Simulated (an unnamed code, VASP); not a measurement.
# One calculation of TiNi, two programs

Contents of run.py:

```python
from ase.calculators.vasp import Vasp
from ase.dft.bandgap import bandgap
from ase.spacegroup import crystal

atoms = crystal(
    ['Ni', 'Ti'],
    basis=[[0.0, 0.0, 0.0], [0.5, 0.5, 0.5]],
    spacegroup=221,
    setting=1,
    cellpar=[2.98806613, 2.98806613, 2.98806613, 90.0, 90.0, 90.0],
    primitive_cell=True,
)
atoms.set_initial_magnetic_moments([1.0, 1.0])
calc = Vasp(
    directory='calc',
    xc='pbe',
    pp='PBE',
    setups='recommended',
    prec='Accurate',
    encut=520,
    ediff=1e-06,
    ismear=0,
    sigma=0.05,
    lreal=False,
    lasph=True,
    nelm=100,
    algo='Fast',
    isif=2,
    lwave=False,
    lcharg=True,
    ispin=2,
    lorbit=11,
    lmaxmix=4,
    lelf=True,
    lvhar=True,
    kpts=[9, 9, 9],
    gamma=True,
    nbands=22,
)
atoms.calc = calc

print('energy (eV):', atoms.get_potential_energy())
print('free energy (eV):', atoms.get_potential_energy(force_consistent=True))
print('forces (eV/A):')
print(atoms.get_forces())
print('stress (eV/A^3, Voigt):', atoms.get_stress())
print('Fermi level (eV):', calc.get_fermi_level())
print('moment (muB):', atoms.get_magnetic_moment())
print('site moments (muB):', atoms.get_magnetic_moments())
gap, top, bottom = bandgap(calc)
print('band gap (eV):', gap, 'from (spin, k, band)', top, 'to', bottom)
```

The input input.yaml:

```yaml
crystal:
  lattice:
    - [2.98806613, 0.0, 0.0]
    - [0.0, 2.98806613, 0.0]
    - [0.0, 0.0, 2.98806613]
  atoms:
    - { symbol: Ni, position: [0.0, 0.0, 0.0], spin: 1.0 }
    - { symbol: Ti, position: [0.5, 0.5, 0.5], spin: 1.0 }
hamiltonian:
  xc: pbe
  pseudopotentials: { kind: paw }
magnetization:
  spin_polarized: true
kpoints:
  mp_grid: { grid: [9, 9, 9] }
scf:
  occupations: { method: gaussian, width: 0.05 }
output:
  forces: true
  stress: true
  eigenvalues: true
```

The cell comes from a database or a generator and needn't be the stable form of this composition.

Alike in both runs: task single point; functional PBE; k mesh 9 × 9 × 9; occupations gaussian, width 0.05 eV; collinear spin, ferromagnetic start.

|  | VASP | unnamed code |
| --- | --- | --- |
| version | VASP 6.6.1 | unnamed code |
| potentials or method | VASP PAW PBE potentials, release 64 (Ni, Ti_sv) | unnamed-code PAW |
| plane-wave cutoff (eV) | 520 | 420 |
| valence electrons in the cell | 22 | 30 |

The unnamed code gave:

* gap on the k mesh at the Fermi level (eV): none
* pressure (GPa): 3.8
* net moment per atom (μB): 0.12
* size of the moment on the site where the two differ most (μB): 0.10

Q: Estimate VASP's values.

A: gap on the k mesh at the Fermi level (eV): none; pressure (GPa): 3.4; net moment per atom (μB): 0.13; size of the moment on the site where the two differ most (μB): 0.11.

Site moments also hang on the region over which each program counts them. A gap of «none» marks a metal or a gap that the smearing closes. The two sets of potentials don't hold the same shells in valence.

Time and hardware:

- unnamed code: 1.8 s of wall time on 2 threads of an Intel Xeon 6975P-C (Granite Rapids), started by `dft run input.yaml --threads 2 --pin off --max-ram 5632MiB --backend cpu --events-out ev --progress --plain --runs-dir out`.

Each run was timed once on a shared host, so it is rough. A run may also have computed things that aren't shown. The unnamed code was a development build. These times show the scale of the cost.
